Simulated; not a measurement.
# LaAl2Ge2 (P-3m1): other levels of theory at one geometry

Task: rerun one cell of LaAl2Ge2 (P-3m1) with changes to the functional and spin–orbit coupling, and weigh what each level gives against its time.

Method: DFT at several levels, plane waves, PAW.

1 further run of the same task is left out (it didn't finish).

## Step 1: The starting structure

Symmetry: P-3m1, No. 164, trigonal system. Conventional cell: a = 4.322 Å, b = 4.322 Å, c = 7.041 Å, α = 90.00°, β = 90.00°, γ = 120.00°. La (site symmetry -3m) is surrounded by 6 Ge at 3.14 Å and 6 Al at 3.57 Å. Al (site symmetry 3m) is surrounded by 4 Ge at 2.58 to 2.59 Å. Ge (site symmetry 3m) is surrounded by 4 Al at 2.58 to 2.59 Å.

As a file:

```cif
data_structure
_symmetry_space_group_name_H-M 'P 1'
_symmetry_Int_Tables_number 1
_cell_length_a 4.3224
_cell_length_b 4.3224
_cell_length_c 7.0415
_cell_angle_alpha 90.000
_cell_angle_beta 90.000
_cell_angle_gamma 120.000
_cell_volume 113.93
loop_
_atom_site_label
_atom_site_type_symbol
_atom_site_fract_x
_atom_site_fract_y
_atom_site_fract_z
_atom_site_occupancy
La1 La 0.00000 0.00000 0.00000 1
Al1 Al 0.33333 0.66667 0.63820 1
Al2 Al 0.66667 0.33333 0.36180 1
Ge1 Ge 0.33333 0.66667 0.27007 1
Ge2 Ge 0.66667 0.33333 0.72993 1
```

An earlier run at PBE left this cell at 22.787 Å³/atom and -0.01 GPa (8×8×4 mesh), metallic.

Levels to run: PBE+SOC; r²SCAN; PBEsol; LDA. Hardware: 4 threads of Intel Xeon 6975P-C (Granite Rapids), shared host.

## Step 2: PBE+SOC

The input, input.yaml:

```yaml
crystal:
  lattice:
    - [4.3224172297, 0.0, 0.0]
    - [-2.1612086149, 3.7433231267, 0.0]
    - [0.0, 0.0, 7.0414872369]
  atoms:
    - { symbol: La, position: [0.0, 0.0, 0.0] }
    - { symbol: Al, position: [0.3333333333, 0.6666666667, 0.6382024214] }
    - { symbol: Al, position: [0.6666666667, 0.3333333333, 0.3617975786] }
    - { symbol: Ge, position: [0.3333333333, 0.6666666667, 0.2700736059] }
    - { symbol: Ge, position: [0.6666666667, 0.3333333333, 0.7299263941] }
basis:
  ecutwfc: 420
  ecutrho_ratio: 4
kpoints:
  mp_grid: { grid: [8, 8, 4] }
hamiltonian:
  xc: pbe
scf:
  occupations: { method: gaussian, width: 0.05 }
output:
  forces: true
  stress: true
  eigenvalues: true
  populations: true
  hubbard: { sites: [{ species: La, l: f }] }
  dos: { projected: true, de: 0.02 }
  write_density: true
  write_potential: true
  elf: true
  volumetric_format: npy
magnetization:
  noncollinear: true
  spin_orbit: true
```

Launch:

```console
$ dft run input.yaml --threads 4 --pin off --max-ram 8192MiB --backend cpu --events-out ev --progress --plain --runs-dir out
```

After this run come: r²SCAN; PBEsol; LDA.

Q: Predict the outcome of this session. Wanted: for each run, pressure.

**Answer**, as computed:

| level | mesh | gap on the mesh (eV) | pressure (GPa) | time |
| --- | --- | --- | --- | --- |
| PBE | 8×8×4 | metal | 0.0 | 13 s* |
| LDA | 8×8×4 | metal | -4.2 | 1.3 s |
| PBEsol | 8×8×4 | metal | -2.5 | 1.4 s |
| PBE+SOC | 8×8×4 | metal | 0.0 | 8.5 s* |
| r²SCAN | 8×8×4 | metal | -1.1 | 3.1 s |

Times are on 4 threads of Intel Xeon 6975P-C (Granite Rapids), shared host. * Includes bands or densities of states.

The pressure runs from -4.2 GPa (LDA) to 0.0 GPa (PBE); a negative pressure means that level wants a smaller cell, a positive one a larger cell. Every level gives a metal. Total energies of different levels have different zeros and can't be compared.
